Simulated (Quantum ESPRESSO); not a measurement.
# CoCN (R3m) in Quantum ESPRESSO: reference runs

How does CoCN come out in PBEsol? The cell is run as given.

Everything below comes from runs of Quantum ESPRESSO 7.5. Logs are shortened: lines on timing, memory, paths and dates and some standing lists are left out, and cuts for length are marked.

## Step 1: The structure

Symmetry: R3m, No. 160, trigonal system. The conventional cell has a = 2.804 Å, b = 2.804 Å, c = 10.821 Å, α = 90.00°, β = 90.00°, γ = 120.00°. Co (site symmetry 3m) has 3 N at 1.99 Å and 3 C at 2.00 Å as nearest neighbours. N (site symmetry 3m) has 1 C at 1.27 Å as nearest neighbours. Around C (site symmetry 3m) lie 1 N at 1.27 Å.

The cell comes from a database or a generator and needn't be the stable form of this composition.

## Step 2: Single point, PBEsol, collinear spin, ferromagnetic start

Input file pw.in:

```
&CONTROL
  calculation = 'scf'
  prefix = 'pwscf'
  outdir = './tmp'
  pseudo_dir = './pseudo'
  tprnfor = .true.
  tstress = .true.
  disk_io = 'low'
/
&SYSTEM
  ibrav = 0
  celldm(1) = 8
  nat = 3
  ntyp = 3
  ecutwfc = 56
  ecutrho = 448
  nbnd = 23
  occupations = 'smearing'
  smearing = 'fd'
  degauss = 0.00367493
  nspin = 2
  starting_magnetization(1) = 0.1176
  starting_magnetization(2) = 0
  starting_magnetization(3) = 0
/
&ELECTRONS
  conv_thr = 6d-10
  electron_maxstep = 120
  mixing_beta = 0.3
/
ATOMIC_SPECIES
Co    58.9332 co_pbesol_v1.2.uspp.F.UPF
N     14.0070 n_pbesol_v1.2.uspp.F.UPF
C     12.0110 c_pbesol_v1.2.uspp.F.UPF
CELL_PARAMETERS alat
  0.3311717230811   0.1912020834710   0.8520391954438
 -0.3311717230811   0.1912020834710   0.8520391954438
  0.0000000000000  -0.3824041669419   0.8520391954438
ATOMIC_POSITIONS crystal
Co     0.0025050000    0.0025050000    0.0025050000
N      0.5618340000    0.5618340000    0.5618340000
C      0.4448776700    0.4448776700    0.4448776700
K_POINTS automatic
11 11 11 0 0 0
```

Input file pp_density.in:

```
&INPUTPP
  prefix = 'pwscf'
  outdir = './tmp'
  filplot = 'density.dat'
  plot_num = 0
/
&PLOT
  nfile = 1
  filepp(1) = 'density.dat'
  iflag = 3
  output_format = 6
  fileout = 'density.cube'
/
```

Input file pp_potential.in:

```
&INPUTPP
  prefix = 'pwscf'
  outdir = './tmp'
  filplot = 'potential.dat'
  plot_num = 11
/
&PLOT
  nfile = 1
  filepp(1) = 'potential.dat'
  iflag = 3
  output_format = 6
  fileout = 'potential.cube'
/
```

Input file pp_spin.in:

```
&INPUTPP
  prefix = 'pwscf'
  outdir = './tmp'
  filplot = 'spin.dat'
  plot_num = 6
/
&PLOT
  nfile = 1
  filepp(1) = 'spin.dat'
  iflag = 3
  output_format = 6
  fileout = 'spin.cube'
/
```

Potentials or basis: GBRV 1.5 PBEsol.

The run is started by

```console
$ OMP_NUM_THREADS=1 mpirun -n 2 pw.x -nk 2 -in pw.in > pw.out
$ OMP_NUM_THREADS=1 mpirun -n 1 pp.x -in pp_density.in > pp_density.out
$ OMP_NUM_THREADS=1 mpirun -n 1 pp.x -in pp_potential.in > pp_potential.out
$ OMP_NUM_THREADS=1 mpirun -n 1 pp.x -in pp_spin.in > pp_spin.out
```

pw.out:

```text
This program is part of the open-source Quantum ESPRESSO suite
     for quantum simulation of materials; please cite
[... 13 lines left out ...]
     --------------------
     sticks:   dense  smooth     PW     G-vecs:    dense   smooth      PW
     Sum        1319     661    229                26547     9417    1873

     Using Slab Decomposition

     bravais-lattice index     =            0
     lattice parameter (alat)  =       8.0000  a.u.
     unit-cell volume          =     165.7397 (a.u.)^3
     number of atoms/cell      =            3
     number of atomic types    =            3
     number of electrons       =        26.00
     number of Kohn-Sham states=           23
     kinetic-energy cutoff     =      56.0000  Ry
     charge density cutoff     =     448.0000  Ry
     scf convergence threshold =      6.0E-10
     mixing beta               =       0.3000
     number of iterations used =            8  plain     mixing
     Exchange-correlation= SLA  PW   PSX  PSC
                           (   1   4  10   8   0   0   0)

     celldm(1)=   8.000000  celldm(2)=   0.000000  celldm(3)=   0.000000
     celldm(4)=   0.000000  celldm(5)=   0.000000  celldm(6)=   0.000000

     crystal axes: (cart. coord. in units of alat)
               a(1) = (   0.331172   0.191202   0.852039 )
               a(2) = (  -0.331172   0.191202   0.852039 )
               a(3) = (   0.000000  -0.382404   0.852039 )

     reciprocal axes: (cart. coord. in units 2 pi/alat)
               b(1) = (  1.509791  0.871678  0.391218 )
               b(2) = ( -1.509791  0.871678  0.391218 )
               b(3) = (  0.000000 -1.743356  0.391218 )

     PseudoPot. # 1 for Co read from file:
     co_pbesol_v1.2.uspp.F.UPF
     Pseudo is Ultrasoft + core correction, Zval = 17.0
     Generated by new atomic code, or converted to UPF format
     Using radial grid of  863 points,  6 beta functions with:
                l(1) =   0
                l(2) =   0
                l(3) =   1
                l(4) =   1
                l(5) =   2
                l(6) =   2
     Q(r) pseudized with  8 coefficients,  rinner =    1.200   1.200   1.200
                                                       1.200   1.200

     PseudoPot. # 2 for N  read from file:
     n_pbesol_v1.2.uspp.F.UPF
     Pseudo is Ultrasoft + core correction, Zval =  5.0
     Generated by new atomic code, or converted to UPF format
     Using radial grid of  729 points,  4 beta functions with:
                l(1) =   0
                l(2) =   0
                l(3) =   1
                l(4) =   1
     Q(r) pseudized with  8 coefficients,  rinner =    0.900   0.900   0.900

     PseudoPot. # 3 for C  read from file:
     c_pbesol_v1.2.uspp.F.UPF
     Pseudo is Ultrasoft + core correction, Zval =  4.0
     Generated by new atomic code, or converted to UPF format
     Using radial grid of  721 points,  4 beta functions with:
                l(1) =   0
                l(2) =   0
                l(3) =   1
                l(4) =   1
     Q(r) pseudized with  8 coefficients,  rinner =    1.100   1.100   1.100

     atomic species   valence    mass     pseudopotential
     Co               17.00    58.93320     Co( 1.00)
     N                 5.00    14.00700     N ( 1.00)
     C                 4.00    12.01100     C ( 1.00)

     Starting magnetic structure
     atomic species   magnetization
     Co              0.118
     N               0.000
     C               0.000

      6 Sym. Ops. (no inversion) found

   Cartesian axes

     site n.     atom                  positions (alat units)
         1        Co     tau(   1) = (   0.0000000   0.0000000   0.0064031  )
         2        N      tau(   2) = (  -0.0000000   0.0000000   1.4361138  )
         3        C      tau(   3) = (  -0.0000000   0.0000000   1.1371596  )

     number of k points=   146  Fermi-Dirac smearing, width (Ry)=  0.0037

     Number of k-points >= 100: set verbosity='high' to print them.

     Dense  grid:    26547 G-vectors     FFT dimensions: (  54,  54,  54)

     Smooth grid:     9417 G-vectors     FFT dimensions: (  36,  36,  36)

     Check: negative core charge=   -0.000020
     Generating pointlists ...
     new r_m :   0.1941 (alat units)  1.5531 (a.u.) for type    1
     new r_m :   0.1233 (alat units)  0.9865 (a.u.) for type    2
     new r_m :   0.1233 (alat units)  0.9865 (a.u.) for type    3

     Initial potential from superposition of free atoms

     starting charge      24.9999, renormalised to      26.0000
     Starting wfcs are   21 randomized atomic wfcs +    2 random wfcs

     Self-consistent Calculation

     iteration #  1     ecut=    56.00 Ry     beta= 0.30
     Davidson diagonalization with overlap
     ethr =  1.00E-02,  avg # of iterations =  4.5

     total energy              =    -325.41301548 Ry
     estimated scf accuracy    <      12.63393369 Ry

     total magnetization       =     1.35 Bohr mag/cell
     absolute magnetization    =     1.43 Bohr mag/cell

     iteration #  2     ecut=    56.00 Ry     beta= 0.30
     Davidson diagonalization with overlap
     ethr =  1.00E-02,  avg # of iterations =  2.3

     total energy              =    -328.80023612 Ry
     estimated scf accuracy    <      14.03306579 Ry

     total magnetization       =     0.10 Bohr mag/cell
     absolute magnetization    =     0.14 Bohr mag/cell

     iteration #  3     ecut=    56.00 Ry     beta= 0.30
     Davidson diagonalization with overlap
     ethr =  1.00E-02,  avg # of iterations =  2.0

     total energy              =    -329.74566363 Ry
     estimated scf accuracy    <       0.46985079 Ry

     total magnetization       =     0.62 Bohr mag/cell
     absolute magnetization    =     0.71 Bohr mag/cell

     iteration #  4     ecut=    56.00 Ry     beta= 0.30
     Davidson diagonalization with overlap
     ethr =  1.81E-03,  avg # of iterations =  1.1

     total energy              =    -329.76982443 Ry
     estimated scf accuracy    <       0.03693454 Ry

     total magnetization       =     0.84 Bohr mag/cell
     absolute magnetization    =     0.93 Bohr mag/cell

     iteration #  5     ecut=    56.00 Ry     beta= 0.30
     Davidson diagonalization with overlap
     ethr =  1.42E-04,  avg # of iterations =  1.9

     total energy              =    -329.77477302 Ry
     estimated scf accuracy    <       0.00816370 Ry

     total magnetization       =     0.71 Bohr mag/cell
     absolute magnetization    =     0.81 Bohr mag/cell

     iteration #  6     ecut=    56.00 Ry     beta= 0.30
     Davidson diagonalization with overlap
     ethr =  3.14E-05,  avg # of iterations =  1.9

     total energy              =    -329.77663235 Ry
     estimated scf accuracy    <       0.00657306 Ry

     total magnetization       =     0.61 Bohr mag/cell
     absolute magnetization    =     0.72 Bohr mag/cell

     iteration #  7     ecut=    56.00 Ry     beta= 0.30
     Davidson diagonalization with overlap
     ethr =  2.53E-05,  avg # of iterations =  1.0

     total energy              =    -329.77658499 Ry
     estimated scf accuracy    <       0.00468212 Ry

     total magnetization       =     0.30 Bohr mag/cell
     absolute magnetization    =     0.42 Bohr mag/cell

     iteration #  8     ecut=    56.00 Ry     beta= 0.30
     Davidson diagonalization with overlap
     ethr =  1.80E-05,  avg # of iterations =  1.5

     total energy              =    -329.76490978 Ry
     estimated scf accuracy    <       0.01881377 Ry

     total magnetization       =     0.44 Bohr mag/cell
     absolute magnetization    =     0.56 Bohr mag/cell

     iteration #  9     ecut=    56.00 Ry     beta= 0.30
     Davidson diagonalization with overlap
     ethr =  1.80E-05,  avg # of iterations =  2.0

     total energy              =    -329.78151100 Ry
     estimated scf accuracy    <       0.00284345 Ry

     total magnetization       =    -0.11 Bohr mag/cell
     absolute magnetization    =     0.12 Bohr mag/cell

     iteration # 10     ecut=    56.00 Ry     beta= 0.30
     Davidson diagonalization with overlap
     ethr =  1.09E-05,  avg # of iterations =  1.5

     total energy              =    -329.78251310 Ry
     estimated scf accuracy    <       0.00024945 Ry

     total magnetization       =     0.01 Bohr mag/cell
     absolute magnetization    =     0.04 Bohr mag/cell

     iteration # 11     ecut=    56.00 Ry     beta= 0.30
     Davidson diagonalization with overlap
     ethr =  9.59E-07,  avg # of iterations =  1.8

     total energy              =    -329.78258065 Ry
     estimated scf accuracy    <       0.00003707 Ry

     total magnetization       =    -0.00 Bohr mag/cell
     absolute magnetization    =     0.02 Bohr mag/cell

     iteration # 12     ecut=    56.00 Ry     beta= 0.30
     Davidson diagonalization with overlap
     ethr =  1.43E-07,  avg # of iterations =  1.0

     total energy              =    -329.78258702 Ry
     estimated scf accuracy    <       0.00000962 Ry

     total magnetization       =    -0.00 Bohr mag/cell
     absolute magnetization    =     0.01 Bohr mag/cell

     iteration # 13     ecut=    56.00 Ry     beta= 0.30
     Davidson diagonalization with overlap
     ethr =  3.70E-08,  avg # of iterations =  1.0

     total energy              =    -329.78258755 Ry
     estimated scf accuracy    <       0.00000537 Ry

     total magnetization       =    -0.01 Bohr mag/cell
     absolute magnetization    =     0.01 Bohr mag/cell

     iteration # 14     ecut=    56.00 Ry     beta= 0.30
     Davidson diagonalization with overlap
     ethr =  2.07E-08,  avg # of iterations =  1.5

     total energy              =    -329.78259090 Ry
     estimated scf accuracy    <       0.00000089 Ry

     total magnetization       =     0.00 Bohr mag/cell
     absolute magnetization    =     0.00 Bohr mag/cell

     iteration # 15     ecut=    56.00 Ry     beta= 0.30
     Davidson diagonalization with overlap
     ethr =  3.40E-09,  avg # of iterations =  1.5

     total energy              =    -329.78259153 Ry
     estimated scf accuracy    <       0.00000049 Ry

     total magnetization       =    -0.00 Bohr mag/cell
     absolute magnetization    =     0.00 Bohr mag/cell

     iteration # 16     ecut=    56.00 Ry     beta= 0.30
     Davidson diagonalization with overlap
     ethr =  1.89E-09,  avg # of iterations =  1.5

     total energy              =    -329.78259200 Ry
     estimated scf accuracy    <       0.00000020 Ry

     total magnetization       =     0.00 Bohr mag/cell
     absolute magnetization    =     0.00 Bohr mag/cell

     iteration # 17     ecut=    56.00 Ry     beta= 0.30
     Davidson diagonalization with overlap
     ethr =  7.62E-10,  avg # of iterations =  1.0

     total energy              =    -329.78259207 Ry
     estimated scf accuracy    <          1.9E-09 Ry

     total magnetization       =     0.00 Bohr mag/cell
     absolute magnetization    =     0.00 Bohr mag/cell

     iteration # 18     ecut=    56.00 Ry     beta= 0.30
     Davidson diagonalization with overlap
     ethr =  7.48E-12,  avg # of iterations =  2.0

     Magnetic moment per site  (integrated on atomic sphere of radius R)
     atom   1 (R=0.194)  charge= 14.4102  magn=  0.0000
     atom   2 (R=0.123)  charge=  2.1339  magn=  0.0000
     atom   3 (R=0.123)  charge=  1.2145  magn= -0.0000

     End of self-consistent calculation

     Number of k-points >= 100: set verbosity='high' to print the bands.

     the Fermi energy is    13.4959 ev

!    total energy              =    -329.78259207 Ry
     estimated scf accuracy    <          7.6E-11 Ry
     smearing contrib. (-TS)   =      -0.00058306 Ry
     internal energy E=F+TS    =    -329.78200901 Ry

     The total energy is F=E-TS. E is the sum of the following terms:
     one-electron contribution =    -198.18660840 Ry
     hartree contribution      =     113.80665096 Ry
     xc contribution           =     -41.16642083 Ry
     ewald contribution        =    -204.23563073 Ry

     total magnetization       =     0.00 Bohr mag/cell
     absolute magnetization    =     0.00 Bohr mag/cell

     convergence has been achieved in  18 iterations

     Forces acting on atoms (cartesian axes, Ry/au):

     atom    1 type  1   force =    -0.00000000    0.00000000   -0.00282006
     atom    2 type  2   force =    -0.00000000    0.00000000    0.01928267
     atom    3 type  3   force =    -0.00000000   -0.00000000   -0.01646260

     Total force =     0.025511     Total SCF correction =     0.000008

     Computing stress (Cartesian axis) and pressure

          total   stress  (Ry/bohr**3)                   (kbar)     P=      -98.97
  -0.00072704   0.00000000   0.00000000         -106.95        0.00        0.00
   0.00000000  -0.00072704   0.00000000            0.00     -106.95        0.00
  -0.00000000   0.00000000  -0.00056424           -0.00        0.00      -83.00

=------------------------------------------------------------------------------=
   JOB DONE.
=------------------------------------------------------------------------------=
```

Wall time 2.6 min (2 MPI ranks of Arm Neoverse V2, shared host); peak memory 0.36 GiB.

Results:

| Property | Result |
| --- | --- |
| Free energy | -4486.9207 eV |
| Pressure | -9.9 GPa |
| Largest force | 0.496 eV/Å |
| Band gap on the k mesh | none (metal or under the smearing width) |
| Net moment | 0.00 μB per cell |
| Absolute moment | 0.00 μB per cell |
| Valence electrons inside the program's atomic spheres | Co 14.41; N 2.13; C 1.21 |

Forces on the atoms (eV/Å):
```
Co   0.000  0.000 -0.073
N    0.000  0.000  0.496
C    0.000  0.000 -0.423
```

Caveat: the starting moments collapsed, and a magnetic state may lie lower.
